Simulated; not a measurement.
Y4C5: field gradients at two levels of theory

Cell: a computed structure from the Materials Project (it need not be an observed phase), atoms as given.

```cif
data_Y4C5
_symmetry_space_group_name_H-M 'Pbam'
_symmetry_Int_Tables_number 55
_cell_length_a 6.5913
_cell_length_b 11.9634
_cell_length_c 3.6683
_cell_angle_alpha 90.000
_cell_angle_beta 90.000
_cell_angle_gamma 90.000
loop_
_atom_site_label
_atom_site_type_symbol
_atom_site_symmetry_multiplicity
_atom_site_Wyckoff_symbol
_atom_site_fract_x
_atom_site_fract_y
_atom_site_fract_z
Y1 Y 4 g 0.2563 0.5427 0.0000
Y5 Y 4 h 0.1076 0.8045 0.5000
C9 C 2 b 0.5000 0.5000 0.5000
C11 C 4 g 0.3619 0.7354 0.0000
C15 C 4 g 0.4011 0.8442 0.0000
```

One atom of each set is listed.

First run. Method: Kohn–Sham DFT, PBE, plane waves and PAW, scalar-relativistic, 420 eV cutoff, Γ-centred 5×3×8 k-points, Fermi–Dirac smearing 0.05 eV.

```json
{"site": "Y1", "V_zz (10²¹ V/m²)": "-6.57", "η": "0.37"}
{"site": "Y5", "V_zz (10²¹ V/m²)": "6.79", "η": "0.89"}
{"site": "C9", "V_zz (10²¹ V/m²)": "0.53", "η": "0.56"}
{"site": "C11", "V_zz (10²¹ V/m²)": "-4.10", "η": "0.12"}
{"site": "C15", "V_zz (10²¹ V/m²)": "-5.07", "η": "0.10"}
```

Second run. The same atoms and settings, except that the functional is r2SCAN, the cutoff is 500 eV and the mesh is 5×3×9.

Task: Given the first result, estimate the second.

Result: 

```csv
site,V_zz,η,change of V_zz
Y1,-6.86,0.41,-0.29
Y5,7.00,0.85,+0.21
C9,0.59,0.48,+0.06
C11,-4.11,0.10,-0.01
C15,-5.12,0.12,-0.05
```

The largest change of V_zz is on Y1, from -6.57 to -6.86. In per cent, |V_zz| changes by +3 to +4 on Y, 0 to +1 on C (all sites that start above 2).

Without spin–orbit coupling (the program notes it for Y) the gradients can shift by some per cent, and by up to a factor of two, as the program warns.

Of two timed runs behind this (inputs of 18 atoms), the shorter needed 84 s of wall time and the longer 2.7 min, on one thread of Arm Neoverse V1. Launch command: `dft run input.yaml --threads 1 --pin off --max-ram 2560MiB --backend cpu --events-out ev --progress --plain --runs-dir out`. The hosts were shared, so the times are rough. The program was a development build.
